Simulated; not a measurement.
Level of theory: DFT PBE, scalar-relativistic, plane waves, PAW. All cells share a 420 eV cutoff and Γ-centred k meshes spaced about 0.3 Å⁻¹ or finer (0.25 for metals, 2π included). No spin polarisation.

Temperature and zero-point effects are left out.

Two forms of GePt were relaxed alike.

A.

```
CELL_PARAMETERS angstrom
5.81832 0.00000 0.00000
0.00000 3.75248 0.00000
0.00000 0.00000 6.18484
ATOMIC_POSITIONS crystal
Ge 0.18674 0.25000 0.58812
Ge 0.31326 0.75000 0.08812
Ge 0.81326 0.75000 0.41188
Ge 0.68674 0.25000 0.91188
Pt 0.49771 0.25000 0.30731
Pt 0.00229 0.75000 0.80731
Pt 0.50229 0.75000 0.69269
Pt 0.99771 0.25000 0.19269
```

B.

```
CELL_PARAMETERS angstrom
0.00000 2.60612 2.60612
2.60612 0.00000 2.60612
2.60612 2.60612 0.00000
ATOMIC_POSITIONS crystal
Ge 0.00000 0.00000 0.00000
Pt 0.50000 0.50000 0.50000
```

**Question.** Which would you expect to be lower, and how large is the difference?

**Answer.** A is lower, by 265 meV/atom. A has the MnP type, space group Pnma (No. 62), 16.9 Å³/atom and no gap on its mesh; B has the rock salt type, space group Fm-3m (No. 225), 17.7 Å³/atom and no gap. The denser one is the lower, and pressure would at first widen the difference. In A, Ge is surrounded by 6 Pt at 2.51–2.70 Å and 2 Ge at 3.07 Å; Pt is surrounded by 6 Ge at 2.51–2.70 Å and 4 Pt at 2.99–3.03 Å. In B, Ge has 6 Pt at 2.61 Å; around Pt lie 6 Ge at 2.61 Å. Both come from trial cells of a structure search. A has the structure into which a cell as deposited in COD relaxes.

These runs have no spin–orbit coupling, which can matter for Pt. With atoms moved at random, A came back. B had no clear such test and can be a saddle point.

Wall times, where recorded: PBE cell relaxation (3 runs, 2 to 8 atoms), 4.6 to 74 s each on one thread; PBE phonon run, 3.3 min on 3 threads. They ran on AMD EPYC 9R45 (Zen 5). Launch command of the longest: `dft run input.yaml --threads 3 --pin off --max-ram 7680MiB --backend cpu --events-out ev --progress --plain --runs-dir out`. This isn't a like-for-like benchmark. The hosts were shared, so the times are rough. The program was a development build.
